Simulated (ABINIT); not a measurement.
A calculation with ABINIT 10.8.3 (patched build) of LiAu (ASE script, structure typed inline):

Contents of run.py:

```python
import json, os
import numpy as np
from ase.units import GPa
from ase.calculators.abinit import Abinit, AbinitProfile
from ase import Atoms

atoms = Atoms(['Au', 'Li'],
              cell=[[3.08394824, 0.0, 0.0], [0.0, 3.08394824, 0.0], [0.0, 0.0, 3.08394824]],
              scaled_positions=[[0.5, 0.5, 0.5], [0.0, 0.0, 0.0]],
              pbc=True)

profile = AbinitProfile(command='abinit', pp_paths=[os.path.abspath('pseudos')])
params = dict(
    pps='pawxml', xc='PBE',
    ecut=544.2277,
    pawecutdg=1088.4554,
    kptopt=1,
    ngkpt=[9, 9, 9],
    nshiftk=1,
    shiftk=[0.0, 0.0, 0.0],
    ixc=11,
    nband=11,
    occopt=3,
    tsmear=0.05,
    nstep=100,
    tolvrs=1e-09,
    prtwf=0,
    prtden=0,
)

atoms.calc = Abinit(profile=profile, directory='run', **params)
energy = atoms.get_potential_energy()
forces = atoms.get_forces()
stress = atoms.get_stress()
print(f'energy {energy:.6f} eV')
print('forces (eV/A)')
print(np.round(forces, 5))
print('stress (GPa, Voigt, tension positive)', np.round(stress / GPa, 4))
json.dump(dict(energy=energy, forces=forces.tolist(), stress=stress.tolist(), cell=atoms.cell.tolist(), frac=atoms.get_scaled_positions(wrap=False).tolist()), open('results.json', 'w'))
```

Potentials or basis: JTH PAW PBE v2.0.

Run with:

```console
$ python run.py
```

The cell comes from a database or a generator and needn't be the stable form of this composition.

Question: Write the same calculation in another form: native input, structure typed inline.

Answer: As run:

run.abi

```
# Pseudopotentials
pp_dirpath "./"
pseudos "Au.GGA_PBE-JTH.xml, Li.GGA_PBE-JTH.xml"

# Structure
acell 5.8278175561 5.8278175561 5.8278175561
rprim
     1.0000000000     0.0000000000     0.0000000000
     0.0000000000     1.0000000000     0.0000000000
     0.0000000000     0.0000000000     1.0000000000
ntypat 2
znucl 79 3
natom 2
typat 1 2
xred
     0.5000000000     0.5000000000     0.5000000000
     0.0000000000     0.0000000000     0.0000000000

# Plane-wave basis
ecut 20.0
pawecutdg 40.0

# k points
kptopt 1
ngkpt 9 9 9
nshiftk 1
shiftk 0.0 0.0 0.0

# Exchange and correlation
ixc 11

# Bands and occupations
nband 11
occopt 3
tsmear 0.00183747

# SCF cycle
nstep 100
tolvrs 1.0e-9

# Output
iomode 3
prtwf 0
prtden 0
prteig 0
prtebands 0
enunit 1
```

Potentials or basis: JTH PAW PBE v2.0.

The run is started by

```sh
$ abinit run.abi > log 2>&1
```

Both were run:

|  | ASE script, structure typed inline | native input, structure typed inline |
| --- | --- | --- |
| Pressure | 2.4 GPa | 2.4 GPa |
| Band gap on the k mesh | none (metal or under the smearing width) | none (metal or under the smearing width) |
| Valence electrons inside the program's atomic spheres | Au 9.48; Li 2.10 | Au 9.48; Li 2.10 |

Keys that steer only the numerical path or the files written may differ.

Of two timed runs behind this (PBE single point; inputs of 2 atoms), the shorter took 21 s of wall time and the longer 22 s, on one thread of Arm Neoverse V1. The hosts were shared with other jobs.
